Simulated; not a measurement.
ZrC: the effect of functional

The system is ZrC.

```xyz
2
Lattice="0.0000 2.3650 2.3650 2.3650 0.0000 2.3650 2.3650 2.3650 0.0000" Properties=species:S:1:pos:R:3 pbc="T T T"
Zr    2.3650    2.3650    2.3650
C     0.0000    0.0000    0.0000
```

Alike in all runs:

```yaml
Program: an electronic-structure code
Task: equation of state
Potentials_or_basis: all-electron LAPW, scalar-relativistic
Basis_error_allowed: 0.001 eV/atom
k_mesh: 10 × 10 × 10
Occupations: fermi-dirac, width 0.05 eV
Spin: no spin polarisation
```

**Question.** One run gave: V0 of scaled cells 12.73 Å³/atom; B0 236 GPa. Which functional did it use?
A. LDA
B. PBEsol
C. r2SCAN

**Answer.** B.

```csv
functional,V0 of scaled cells (Å³/atom),B0 (GPa)
LDA,12.50,247
r2SCAN,13.08,229
PBEsol,12.73,236
```

Not every run made on this cell is shown here.

Timing: 3 timed runs behind this (inputs of 2 atoms) took 75 s to 1.8 min of wall time each, on one thread of AMD EPYC 7R43 (Zen 3). The hosts were shared, so the times are rough. The program was a development build.
